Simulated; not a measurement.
# HgO (P3_221): reference runs

Aim: a first look at HgO with PBE, on the cell as given and on a disturbed one.

All numbers are computed with an electronic-structure code; they aren't measurements. Logs are shortened: lines on timing, memory, paths and dates and some standing lists are left out, and cuts for length are marked.

### 1 The structure

It takes space group P3_221 (No. 154, trigonal). The conventional cell has a = 3.747 Å, b = 3.747 Å, c = 8.899 Å, α = 90.00°, β = 90.00°, γ = 120.00°. Hg (site symmetry 2) has 2 O at 2.07 Å as nearest neighbours. O (site symmetry 2) is surrounded by 2 Hg at 2.07 Å.

The cell comes from a database or a generator and needn't be the stable form of this composition.

### 2 Single point, PBE

Input file input.yaml:

```yaml
crystal:
  lattice:
    - [3.7473058339, 0.0, 0.0]
    - [-1.873652917, 3.2452620479, 0.0]
    - [0.0, 0.0, 8.899035]
  atoms:
    - { symbol: Hg, position: [0.0, 0.234673, 0.3333333333] }
    - { symbol: Hg, position: [0.234673, 0.0, 0.6666666667] }
    - { symbol: Hg, position: [0.765327, 0.765327, 0.0] }
    - { symbol: O, position: [0.0, 0.555075, 0.8333333333] }
    - { symbol: O, position: [0.555075, 0.0, 0.1666666667] }
    - { symbol: O, position: [0.444925, 0.444925, 0.5] }
hamiltonian:
  xc: pbe
  pseudopotentials: { kind: paw }
kpoints:
  mp_grid: { grid: [8, 8, 3] }
scf:
  occupations: { method: fermi_dirac, width: 0.05 }
output:
  forces: true
  stress: true
  eigenvalues: true
```

Potentials or basis: built-in PAW.

Started as:

```sh
> dft run input.yaml --threads 2 --pin off --max-ram 5120MiB --backend cpu --events-out ev --progress --plain --runs-dir out
```

The log of the run:

```text
Warning: RAYON_NUM_THREADS=2 ignored (pool sized by the plan → 2); use --threads N
Engine: dft, aarch64-unknown-linux-gnu
Pseudopotentials: kind: paw
Pseudopotential: Hg, paw, valence charge 20, recommended cutoff 420 eV (normal), Hg.paw
Pseudopotential: O, paw, valence charge 6, recommended cutoff 420 eV (normal), O.paw
Functional definition: PBE
  parameter kappa = 0.804
  parameter beta = 0.06672455060314922
  exchange = pbe_x(kappa = kappa, mu = beta*pi^2/3)
  correlation = pbe_c(beta = beta)
Crystal: 6 atoms, lattice volume = 108.221 Å³
Basis set: ecut = 420 eV, 2117 PW (Γ), exchange–correlation on 54×54×120 points (8 copies of the dense FFT grid, shifted against one another)
Bands: 47, of which v1, the nominal top of the filled ones, is band 39 counted from 1 (38 counted from 0)
Symmetry: 6 space group operations
Space group: P3221 (ITA 154), of the structure as read, at distance tolerance 4.8e-5 Å
k-points: 25 of 192 (time reversal used)
Non-local potential: Hg, projectors of the file, l = 0: 3, l = 1: 2, l = 2: 2, l = 3: 1
Non-local potential: O, projectors of the file, l = 0: 2, l = 1: 2, l = 2: 1
PAW form: soft (Blöchl's): semilocal exchange-correlation on the pseudo side does not see the compensation charge
PAW one-centre angular grid: Hg, 590 points (default); XC on 64 Gauss nodes
PAW one-centre angular grid: O, 110 points (default); XC on 64 Gauss nodes
Initial density: superposition of atomic densities (neutral atoms: chi_scale 0, normalization atom), corrected by the library's trained network
Initial wavefunctions: pseudopotential atomic-orbital guess
Functional: x = pbe(κ = 0.804, μ = 0.2195149727645171), c = pbe(β = 0.06672455060314922)
SCF iter   1: F=—  HF=-43137.077457 eV  |F-HF|=—  |Δ(HF+E_count)|=         —  Δρ=2.97e-3  dr2=3.11e-3  ethr=1.77e-3  ⟨swp⟩=6.1  Hψ=4226  notcnv=0  defer=6
preconditioner: auto → Resta (q_TF=auto, 2.583 Å⁻¹)  ε∞=6.3  [insulator: Δε(μ)=1.286 eV  Ē_g=11.393 eV  σ=0.050 eV  W_gap=1.00  n_scr=36 (ndim 8)  ℏωp=26.2 eV  f_vac=0.049  D(μ)=0.00/eV (n_scr^D=0)  ε∞_Penn≈6.3]
SCF iter   2: F=—  HF=-43137.080844 eV  |F-HF|=—  |Δ(HF+E_count)|=   3.39e-3  Δρ=1.41e-3  dr2=5.85e-4  ethr=3.98e-6  ⟨swp⟩=2.6  Hψ=2048  notcnv=0  defer=23
SCF iter   3: F=—  HF=-43137.081133 eV  |F-HF|=—  |Δ(HF+E_count)|=   2.89e-4  Δρ=3.21e-4  dr2=5.57e-5  ethr=7.50e-7  ⟨swp⟩=2.0  Hψ=1784  notcnv=0  defer=7
automatic band count: iteration 3 solves 46 bands in place of 47: the levels show a gap, and the empty bands left out lie too high to hold charge; the band table lists the bands solved (type scf.n_extra_bands for more)
SCF iter   4: F=—  HF=-43137.081139 eV  |F-HF|=—  |Δ(HF+E_count)|=   5.77e-6  Δρ=8.86e-5  dr2=5.06e-6  ethr=7.15e-8  ⟨swp⟩=2.0  Hψ=1789  notcnv=0  defer=7
SCF iter   5: F=—  HF=-43137.081143 eV  |F-HF|=—  |Δ(HF+E_count)|=   3.84e-6  Δρ=3.19e-5  dr2=8.67e-7  ethr=6.49e-9  ⟨swp⟩=2.0  Hψ=1789  notcnv=0  defer=7
SCF iter   6: F=-43137.081144 eV  HF=-43137.081144 eV  |F-HF|=8.63e-8  |Δ(HF+E_count)|=   8.30e-7  Δρ=8.73e-6  dr2=8.17e-8  ethr=1.28e-10  ⟨swp⟩=5.6  Hψ=4887  notcnv=0
SCF 1 converged in 6 iterations: F = -43137.081144 eV  dr2 = 8.17e-8
SCF converged after 6 iterations
Free energy (F): -43137.081144 eV
Harris-Foulkes:  -43137.081144 eV  (|F-HF|=8.63e-8)
Internal energy: -43137.081143 eV  (E = F + TS)
E sigma→0 (E₀):  -43137.081144 eV
Entropy (-TS):   -0.000000 eV (-0.000 meV/atom)
Fermi energy:    9.531450 eV
--- Per-component energies (eV) ---
  E_band       = -1393.768210
  E_kinetic    = 2323.250605
  E_local      = -9562.297630  (includes V_loc(G=0)·N_el)
  E_nonlocal   = 364.795707
  E_hartree    = 3984.668952
  E_xc         = -877.639312
  E_vxc        = -1062.490505  (∫ρ·V_xc dr)
  E_paw        = -30304.548435  (= ΣΔE_a)
  E_vpaw       = -1426.389143  (= ΣTr[D̂ρ^β])
  E_aug_tail   = 0.010022  (compensation charges beyond the density's cutoff)
  E_ewald      = -9065.321051
  E_smearing   = -0.000000  (= −TS)
  E_closure    = 0.000000  (closes the sum)
  Σ components = -43137.081144   (vs F -43137.081144, Δ=0.00e0)
--- Forces (eV/Å), atoms counted from 1 ---
  atom   1  Hg     0.03480724    -0.06028791    -0.00000000
  atom   2  Hg    -0.06961448    -0.00000000     0.00000000
  atom   3  Hg     0.03480724     0.06028791    -0.00000000
  atom   4  O     -0.16427060     0.28452503    -0.00000000
  atom   5  O      0.32854121     0.00000000     0.00000000
  atom   6  O     -0.16427060    -0.28452503     0.00000000
  max |Σ_I F_I| component: 1.11e-16 eV/Å
--- Stress (GPa, compression-positive) ---
       -1.035279      -0.000000      -0.000000
       -0.000000      -1.035279       0.000000
        0.000000       0.000000      -2.554552
  P = ⅓ Tr σ = -1.5417 GPa (-15.417 kbar)
--- Band table (eV; the first three rows and the last of 25) ---
  k-point 0: bands = ["-104.3903", "-104.3902", "-104.3902", "-52.9868", "-52.9868", "-52.9788", "-52.8108", "-52.8096", "-52.8096", "-52.7722", "-52.7722", "-52.7703", "-8.4335", "-7.8507", "-7.8507", "2.2042", "2.2042", "2.7433", "2.8463", "2.8463", "3.2466", "3.5037", "3.6506", "3.6506", "3.7981", "3.7981", "3.9104", "3.9104", "3.9668", "4.1062", "5.6055", "5.6055", "6.8003", "6.8271", "7.3859", "7.3859", "8.5291", "8.7429", "8.7429", "10.1297", "12.2607", "12.2607", "15.7526", "15.7526", "18.7769", "19.9098"]
  k-point 1: bands = ["-104.3903", "-104.3902", "-104.3901", "-52.9892", "-52.9832", "-52.9801", "-52.8106", "-52.8101", "-52.8092", "-52.7728", "-52.7714", "-52.7706", "-8.3492", "-8.1256", "-7.6567", "1.7430", "2.5741", "2.6580", "3.0728", "3.0737", "3.4140", "3.4452", "3.4756", "3.6485", "3.7373", "3.8205", "3.8249", "3.9248", "4.0217", "4.0873", "5.3777", "5.8069", "5.9355", "7.4695", "7.4994", "7.5221", "8.5147", "8.6193", "8.8257", "10.4288", "11.2726", "12.9297", "14.5017", "17.7743", "18.8832", "19.2690"]
  k-point 2: bands = ["-104.3903", "-104.3902", "-104.3902", "-52.9869", "-52.9869", "-52.9789", "-52.8110", "-52.8099", "-52.8097", "-52.7724", "-52.7723", "-52.7705", "-8.4010", "-7.8472", "-7.8388", "2.1864", "2.2080", "2.7791", "2.8866", "2.9426", "3.2542", "3.5205", "3.6523", "3.7029", "3.7864", "3.8003", "3.8830", "3.9150", "3.9805", "4.1012", "5.6150", "5.6642", "6.3948", "6.8252", "7.3908", "7.7380", "8.4298", "8.6163", "8.6940", "10.1895", "12.4902", "12.5308", "15.7283", "15.8136", "17.9334", "18.9639"]
  k-point 24: bands = ["-104.3903", "-104.3902", "-104.3901", "-52.9897", "-52.9840", "-52.9809", "-52.8125", "-52.8120", "-52.8111", "-52.7734", "-52.7724", "-52.7719", "-8.1281", "-7.9743", "-7.6658", "1.9113", "2.5702", "2.7542", "3.0966", "3.1567", "3.3506", "3.5385", "3.6757", "3.7100", "3.8993", "3.9480", "4.0233", "4.0528", "4.1168", "4.1623", "5.9952", "6.2341", "6.3842", "6.6315", "6.9141", "7.2616", "7.8221", "7.9679", "8.5616", "12.7262", "13.0519", "13.5899", "14.0483", "14.7164", "15.5238", "15.9251"]
```

It took 5.2 s on 2 threads of Arm Neoverse V1, shared host; peak memory 0.38 GiB.

What came out:

```yaml
Free_energy: -43137.0811 eV
Pressure: -1.5 GPa
Largest_force: 0.329 eV/Å
Band_gap_on_the_k_mesh: 1.30 eV, indirect (least direct gap 1.39 eV)
```

Forces on the atoms (eV/Å):
```
Hg   0.035 -0.060  0.000
Hg  -0.070  0.000  0.000
Hg   0.035  0.060  0.000
O   -0.164  0.285  0.000
O    0.329  0.000  0.000
O   -0.164 -0.285  0.000
```

Caveat: odd divisions of the mesh miss points on the zone boundary, where band edges often lie, so the gap on the mesh can be too wide; the pressure holds a Pulay correction of +0.4 GPa for the finite cutoff; spin-orbit coupling is left out, which moves the levels of the heavy elements.

### 3 Single point, PBE (atoms moved at random, drawn with an rms of 0.05 Å)

Input file input.yaml:

```yaml
crystal:
  lattice:
    - [3.7473058339, 0.0, 0.0]
    - [-1.873652917, 3.2452620479, 0.0]
    - [0.0, 0.0, 8.899035]
  atoms:
    - { symbol: Hg, position: [-0.003208, 0.218209, 0.333991] }
    - { symbol: Hg, position: [0.222981, 0.00693, 0.670172] }
    - { symbol: Hg, position: [0.762648, 0.757458, -0.002673] }
    - { symbol: O, position: [-0.007036, 0.540628, 0.831926] }
    - { symbol: O, position: [0.550935, 0.004383, 0.169942] }
    - { symbol: O, position: [0.446497, 0.447599, 0.495586] }
hamiltonian:
  xc: pbe
  pseudopotentials: { kind: paw }
kpoints:
  mp_grid: { grid: [8, 8, 3] }
scf:
  occupations: { method: fermi_dirac, width: 0.05 }
output:
  forces: true
  stress: true
  eigenvalues: true
  write_density: true
  write_potential: true
  elf: true
  volumetric_format: npy
```

Potentials or basis: built-in PAW.

Started as:

```sh
> dft run input.yaml --threads 2 --pin off --max-ram 5120MiB --backend cpu --events-out ev --progress --plain --runs-dir out
```

The log of the run:

```text
Warning: RAYON_NUM_THREADS=2 ignored (pool sized by the plan → 2); use --threads N
[... 9 set-up lines as earlier in the session ...]
Crystal: 6 atoms, lattice volume = 108.221 Å³
Basis set: ecut = 420 eV, 2117 PW (Γ), exchange–correlation on 54×54×120 points (8 copies of the dense FFT grid, shifted against one another)
Bands: 47, of which v1, the nominal top of the filled ones, is band 39 counted from 1 (38 counted from 0)
Symmetry: 1 space group operations
Space group: P1 (ITA 1), of the structure as read, at distance tolerance 4.8e-5 Å
k-points: 98 of 192 (time reversal used)
[... 8 set-up lines as earlier in the session ...]
SCF iter   1: F=—  HF=-43136.997340 eV  |F-HF|=—  |Δ(HF+E_count)|=         —  Δρ=2.89e-3  dr2=3.82e-3  ethr=1.77e-3  ⟨swp⟩=5.9  Hψ=16335  notcnv=0  defer=40
preconditioner: auto → Resta (q_TF=auto, 2.583 Å⁻¹)  ε∞=6.3  [insulator: Δε(μ)=1.273 eV  Ē_g=11.347 eV  σ=0.050 eV  W_gap=1.00  n_scr=36 (ndim 8)  ℏωp=26.2 eV  f_vac=0.049  D(μ)=0.00/eV (n_scr^D=0)  ε∞_Penn≈6.3]
SCF iter   2: F=—  HF=-43137.000621 eV  |F-HF|=—  |Δ(HF+E_count)|=   3.28e-3  Δρ=1.38e-3  dr2=6.50e-4  ethr=4.89e-6  ⟨swp⟩=2.7  Hψ=8011  notcnv=0  defer=95
SCF iter   3: F=—  HF=-43137.000902 eV  |F-HF|=—  |Δ(HF+E_count)|=   2.81e-4  Δρ=5.16e-4  dr2=2.54e-4  ethr=8.33e-7  ⟨swp⟩=2.0  Hψ=7012  notcnv=0  defer=95
SCF iter   4: F=—  HF=-43137.000928 eV  |F-HF|=—  |Δ(HF+E_count)|=   2.58e-5  Δρ=2.27e-4  dr2=4.63e-5  ethr=3.25e-7  ⟨swp⟩=2.0  Hψ=7009  notcnv=0  defer=95
SCF iter   5: F=—  HF=-43137.000917 eV  |F-HF|=—  |Δ(HF+E_count)|=   1.02e-5  Δρ=6.56e-5  dr2=3.64e-6  ethr=5.94e-8  ⟨swp⟩=2.0  Hψ=5078  notcnv=0  defer=95
SCF iter   6: F=—  HF=-43137.000921 eV  |F-HF|=—  |Δ(HF+E_count)|=   3.69e-6  Δρ=2.75e-5  dr2=8.08e-7  ethr=4.67e-9  ⟨swp⟩=2.0  Hψ=6659  notcnv=0  defer=95
SCF iter   7: F=-43137.000922 eV  HF=-43137.000921 eV  |F-HF|=3.62e-8  |Δ(HF+E_count)|=   3.43e-7  Δρ=6.63e-6  dr2=4.99e-8  ethr=1.28e-10  ⟨swp⟩=10.9  Hψ=32177  notcnv=0
SCF 1 converged in 7 iterations: F = -43137.000922 eV  dr2 = 4.99e-8
SCF converged after 7 iterations
Free energy (F): -43137.000922 eV
Harris-Foulkes:  -43137.000921 eV  (|F-HF|=3.62e-8)
Internal energy: -43137.000921 eV  (E = F + TS)
E sigma→0 (E₀):  -43137.000921 eV
Entropy (-TS):   -0.000000 eV (-0.000 meV/atom)
Fermi energy:    9.509882 eV
--- Per-component energies (eV) ---
  E_band       = -1393.073943
  E_kinetic    = 2322.356980
  E_local      = -9546.096621  (includes V_loc(G=0)·N_el)
  E_nonlocal   = 364.967512
  E_hartree    = 3977.030709
  E_xc         = -877.349056
  E_vxc        = -1062.097471  (∫ρ·V_xc dr)
  E_paw        = -30304.476349  (= ΣΔE_a)
  E_vpaw       = -1426.281360  (= ΣTr[D̂ρ^β])
  E_aug_tail   = 0.009905  (compensation charges beyond the density's cutoff)
  E_ewald      = -9073.444002
  E_smearing   = -0.000000  (= −TS)
  E_closure    = -0.000000  (closes the sum)
  Σ components = -43137.000922   (vs F -43137.000922, Δ=0.00e0)
--- Forces (eV/Å), atoms counted from 1 ---
  atom   1  Hg    -0.10795419     0.06883647    -0.11516612
  atom   2  Hg     0.15055402     0.11284532    -0.47009417
  atom   3  Hg    -0.43421730     0.23220265     0.76087492
  atom   4  O     -0.17015023     0.41813099    -0.13243359
  atom   5  O      0.66406023    -0.30538933    -0.65245676
  atom   6  O     -0.10222833    -0.52661885     0.60926123
  max |Σ_I F_I| component: 6.42e-5 eV/Å
--- Stress (GPa, compression-positive) ---
       -1.249243       0.633665       0.964862
        0.633665      -2.031656       0.485110
        0.964862       0.485111      -3.330048
  P = ⅓ Tr σ = -2.2036 GPa (-22.036 kbar)
--- Band table (eV; the first three rows and the last of 98) ---
  k-point 0: bands = ["-104.4384", "-104.4315", "-104.2893", "-53.0199", "-53.0095", "-52.8947", "-52.8653", "-52.8602", "-52.8277", "-52.8195", "-52.7009", "-52.6677", "-8.4054", "-7.9190", "-7.6829", "2.2393", "2.3148", "2.6881", "2.8666", "2.9057", "3.2383", "3.4790", "3.6264", "3.6751", "3.7692", "3.8195", "3.8767", "3.9288", "3.9976", "4.1316", "5.5691", "5.6565", "6.7667", "6.9242", "7.3741", "7.4039", "8.4756", "8.7062", "8.7350", "10.1035", "12.0908", "12.2157", "15.6947", "15.8220", "18.7367", "19.8469", "19.9031"]
  k-point 1: bands = ["-104.4384", "-104.4315", "-104.2893", "-53.0199", "-53.0094", "-52.8947", "-52.8653", "-52.8603", "-52.8277", "-52.8195", "-52.7009", "-52.6677", "-8.3382", "-8.0799", "-7.5864", "1.8502", "2.5640", "2.6406", "3.0798", "3.1426", "3.3914", "3.4334", "3.5128", "3.6337", "3.7254", "3.7798", "3.8353", "3.9545", "4.0082", "4.1196", "5.4092", "5.8532", "5.9418", "7.4254", "7.4897", "7.6088", "8.4345", "8.6216", "8.8038", "10.3585", "11.1944", "12.8837", "14.4264", "17.8019", "18.8366", "19.2501", "19.8530"]
  k-point 2: bands = ["-104.4384", "-104.4315", "-104.2893", "-53.0200", "-53.0096", "-52.8948", "-52.8654", "-52.8606", "-52.8279", "-52.8196", "-52.7013", "-52.6677", "-8.3728", "-7.9125", "-7.6735", "2.2500", "2.2871", "2.7543", "2.9088", "2.9703", "3.2502", "3.4923", "3.6262", "3.7202", "3.7636", "3.8088", "3.8829", "3.9136", "4.0166", "4.1234", "5.5931", "5.6926", "6.3567", "6.9541", "7.4025", "7.7045", "8.3996", "8.5680", "8.6873", "10.1620", "12.2989", "12.5005", "15.7101", "15.8409", "17.9373", "18.9440", "19.3137"]
  k-point 97: bands = ["-104.4383", "-104.4314", "-104.2893", "-53.0204", "-53.0105", "-52.8952", "-52.8675", "-52.8610", "-52.8282", "-52.8210", "-52.7031", "-52.6683", "-8.1535", "-7.9378", "-7.5779", "2.0059", "2.4804", "2.6491", "3.0917", "3.2094", "3.3154", "3.4565", "3.7568", "3.7815", "3.8943", "4.0065", "4.0529", "4.0893", "4.1744", "4.2130", "5.5607", "6.1126", "6.3353", "6.5032", "7.1512", "7.5473", "8.0122", "8.2895", "8.6003", "11.9069", "12.5597", "12.9909", "13.8160", "14.6207", "16.0040", "16.3483", "17.4649"]
```

It took 29 s on 2 threads of Arm Neoverse V1, shared host; peak memory 0.58 GiB.

What came out:

```yaml
Free_energy: -43137.0009 eV
Pressure: -2.2 GPa
Largest_force: 0.980 eV/Å
Band_gap_on_the_k_mesh: 1.28 eV, indirect (least direct gap 1.37 eV)
```

Forces in eV/Å, atoms in the order of the input:
```
Hg  -0.108  0.069 -0.115
Hg   0.151  0.113 -0.470
Hg  -0.434  0.232  0.761
O   -0.170  0.418 -0.132
O    0.664 -0.305 -0.652
O   -0.102 -0.527  0.609
```

Stress tensor (GPa, compression positive):
```
-1.25  0.63  0.96
 0.63 -2.03  0.49
 0.96  0.49 -3.33
```

Caveat: odd divisions of the mesh miss points on the zone boundary, where band edges often lie, so the gap on the mesh can be too wide; the pressure holds a Pulay correction of +0.4 GPa for the finite cutoff; spin-orbit coupling is left out, which moves the levels of the heavy elements.
